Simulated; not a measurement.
Input and command of a calculation (plane waves; scalar-relativistic PAW potentials unless the input names others):

```yaml
crystal:
  lattice:
    - [0.0, 2.2419810938, 2.2419810938]
    - [2.2419810938, 0.0, 2.2419810938]
    - [2.2419810938, 2.2419810938, 0.0]
  atoms:
    - { symbol: Nb, position: [0.0, 0.0, 0.0] }
    - { symbol: C, position: [0.5, 0.5, 0.5] }
basis:
  ecutwfc: 420
kpoints:
  mp_grid: { grid: [22, 22, 22] }
hamiltonian:
  xc: pbe
scf:
  occupations: { method: gaussian, width: 0.1 }
  convergence: { dr2_threshold: 1.0e-14 }
  max_iter: 75
output:
  forces: true
  eigenvalues: true
  stress: true
relax:
  adjacent_minimum: "off"
  f_tol: 0.01
  max_steps: 80
  cell: { stress_tol: 0.05 }
```

```bash
dft run input.yaml --threads 1 --pin off --max-ram 2560MiB --backend cpu --events-out ev --progress --plain --runs-dir out
```

Abridged log:
```
The last accepted step is kept in <dir> (removed where the run ends without a failure and the disk answers)
Pseudopotentials: kind: paw
Pseudopotential: Nb, paw, valence charge 13, recommended cutoff 420 eV (normal)
Pseudopotential: C, paw, valence charge 4, recommended cutoff 420 eV (normal)
Functional definition: PBE
Crystal: 2 atoms, lattice volume = 22.539 Å³
Basis set: ecut = 420 eV, 459 PW (Γ), exchange–correlation on 48×48×48 points (8 copies of the dense FFT grid, shifted against one another)
Bands: 13, of which v1, the nominal top of the filled ones, is band 9 counted from 1 (8 counted from 0)
Symmetry: 48 space group operations
Space group: Fm-3m (ITA 225), of the structure as read, at distance tolerance 2.8e-5 Å
k-points: 328 of 10648
Initial density: superposition of atomic densities (neutral atoms: chi_scale 0, normalization atom), corrected by the library's trained network
Initial wavefunctions: pseudopotential atomic-orbital guess
Functional: x = pbe(κ = 0.804, μ = 0.21951497), c = pbe(β = 0.06672455)
SCF iter   1: F=—  HF=-4804.318218 eV  |F-HF|=—  |Δ(HF+E_count)|=         —  Δρ=4.33e-3  dr2=5.37e-3  ethr=1.77e-3  ⟨swp⟩=5.0  Hψ=21729  notcnv=0
SCF iter   2: F=—  HF=-4804.317577 eV  |F-HF|=—  |Δ(HF+E_count)|=   6.41e-4  Δρ=3.09e-3  dr2=2.85e-3  ethr=3.16e-5  ⟨swp⟩=1.3  Hψ=7166  notcnv=0
SCF iter   3: F=—  HF=-4804.317039 eV  |F-HF|=—  |Δ(HF+E_count)|=   5.38e-4  Δρ=4.32e-4  dr2=5.35e-5  ethr=1.68e-5  ⟨swp⟩=2.1  Hψ=4868  notcnv=0
SCF iter   4: F=—  HF=-4804.317023 eV  |F-HF|=—  |Δ(HF+E_count)|=   1.56e-5  Δρ=9.11e-5  dr2=1.29e-6  ethr=3.15e-7  ⟨swp⟩=2.8  Hψ=6952  notcnv=0
SCF iter   5: F=—  HF=-4804.317023 eV  |F-HF|=—  |Δ(HF+E_count)|=   2.03e-7  Δρ=2.38e-5  dr2=4.21e-8  ethr=7.61e-9  ⟨swp⟩=2.0  Hψ=6529  notcnv=0
SCF iter   6: F=—  HF=-4804.317023 eV  |F-HF|=—  |Δ(HF+E_count)|=   5.24e-8  Δρ=1.66e-6  dr2=7.00e-10  ethr=2.48e-10  ⟨swp⟩=2.0  Hψ=5654  notcnv=0
SCF iter   7: F=—  HF=-4804.317023 eV  |F-HF|=—  |Δ(HF+E_count)|=  7.64e-11  Δρ=3.99e-7  dr2=3.77e-11  ethr=4.12e-12  ⟨swp⟩=2.0  Hψ=5632  notcnv=0
SCF iter   8: F=—  HF=-4804.317023 eV  |F-HF|=—  |Δ(HF+E_count)|=  4.55e-12  Δρ=8.49e-8  dr2=1.68e-12  ethr=2.22e-13 (applied; sched 1.00e-12)  ⟨swp⟩=2.6  Hψ=6407  notcnv=0
   ...
SCF iter   4: F=—  HF=-4804.317037 eV  |F-HF|=—  |Δ(HF+E_count)|=  1.82e-11  Δρ=7.56e-8  dr2=3.62e-13  ethr=3.88e-14 (applied; sched 1.00e-12)  ⟨swp⟩=2.0  Hψ=5784  notcnv=0
SCF iter   5: F=—  HF=-4804.317037 eV  |F-HF|=—  |Δ(HF+E_count)|=  1.82e-12  Δρ=2.54e-8  dr2=1.60e-13  ethr=2.13e-15 (applied; sched 1.00e-12)  ⟨swp⟩=2.4  Hψ=5846  notcnv=0
SCF iter   6: F=—  HF=-4804.317037 eV  |F-HF|=—  |Δ(HF+E_count)|=  9.09e-13  Δρ=1.54e-8  dr2=6.93e-14  ethr=9.43e-16 (applied; sched 1.00e-12)  ⟨swp⟩=1.0  Hψ=4264  notcnv=0
SCF iter   7: F=-4804.317037 eV  HF=-4804.317037 eV  |F-HF|=9.09e-13  |Δ(HF+E_count)|=  9.09e-13  Δρ=5.12e-9  dr2=7.71e-15  ethr=4.07e-16 (applied; sched 1.00e-12)  ⟨swp⟩=1.1  Hψ=4324  notcnv=0
SCF iter   8: F=-4804.317037 eV  HF=-4804.317037 eV  |F-HF|=9.09e-13  |Δ(HF+E_count)|=    0.00e0  Δρ=9.83e-10  dr2=2.80e-16  ethr=5.88e-17 (applied; sched 1.00e-12)  ⟨swp⟩=1.1  Hψ=4376  notcnv=0
SCF iter   9: F=-4804.317037 eV  HF=-4804.317037 eV  |F-HF|=9.09e-13  |Δ(HF+E_count)|=  9.09e-13  Δρ=4.93e-11  dr2=6.32e-19  ethr=5.88e-17 (applied; sched 1.00e-12)  ⟨swp⟩=1.0  Hψ=4264  notcnv=0
SCF iter  10: F=-4804.317037 eV  HF=-4804.317037 eV  |F-HF|=3.64e-12  |Δ(HF+E_count)|=  1.82e-12  Δρ=1.79e-11  dr2=8.50e-20  ethr=5.88e-17 (applied; sched 1.00e-12)  ⟨swp⟩=1.0  Hψ=4264  notcnv=0
SCF iter  11: F=-4804.317037 eV  HF=-4804.317037 eV  |F-HF|=0.00e0  |Δ(HF+E_count)|=  9.09e-13  Δρ=3.87e-12  dr2=4.17e-21  ethr=1.00e-12  ⟨swp⟩=1.0  Hψ=9840  notcnv=0
SCF 4 converged in 11 iterations: F = -4804.317037 eV  dr2 = 4.17e-21
SCF converged after 11 iterations
Free energy (F): -4804.317037 eV
Harris-Foulkes:  -4804.317037 eV  (|F-HF|=0.00e0)
Internal energy: -4804.312966 eV  (E = F + TS)
E sigma→0 (E₀):  -4804.315002 eV
Entropy (-TS):   -0.004071 eV (-2.035 meV/atom)
Fermi energy:    18.588937 eV
--- Forces (eV/Å), atoms counted from 1 ---
  atom   1  Nb     0.00000000     0.00000000     0.00000000
  atom   2  C      0.00000000     0.00000000     0.00000000
--- Stress (GPa, compression-positive) ---
        0.000966       0.000000       0.000000
        0.000000       0.000966       0.000000
        0.000000       0.000000       0.000966
  P = ⅓ Tr σ = 0.0010 GPa (0.010 kbar)
--- Relaxed structure (3 steps of the walk, 3 accepted, 1 SCFs on fresh bases) ---
  F+E_penalty+E_count = -4804.31703715 eV   max|allowed force component| = 3.353e-30 eV/Å   (the final SCF, on the basis selected at the relaxed cell)
  cell:  # Å, volume = 22.5553 Å³
    - [0.0, 2.24253528, 2.24253528]
    - [2.24253528, 0.0, 2.24253528]
    - [2.24253528, 2.24253528, 0.0]
  atoms:
    - { symbol: Nb, position: [0.0, 0.0, 0.0] }
    - { symbol: C, position: [0.5, 0.5, 0.5] }
```

One setting here is needlessly strict: a threshold far tighter than needed (scf.convergence.dr2_threshold: not typed → 1e-14). It leaves the result as it was and can only cost iterations: the run converged in 36 SCF iterations over all its steps (reference: 25) with an energy at zero smearing within 0.01 meV/atom of the reference's, a relaxed volume of 11.28 Å³/atom, pressure 0.00 GPa, largest force 0.000 eV/Å, no gap on the mesh. A reference run from the same start on usual settings converged, and the end of its own relaxation has a relaxed volume of 11.28 Å³/atom, pressure 0.00 GPa, largest force 0.000 eV/Å, no gap on the mesh.

It took 30 s on 1 thread of Arm Neoverse V1 (shared host), peak memory 0.38 GiB.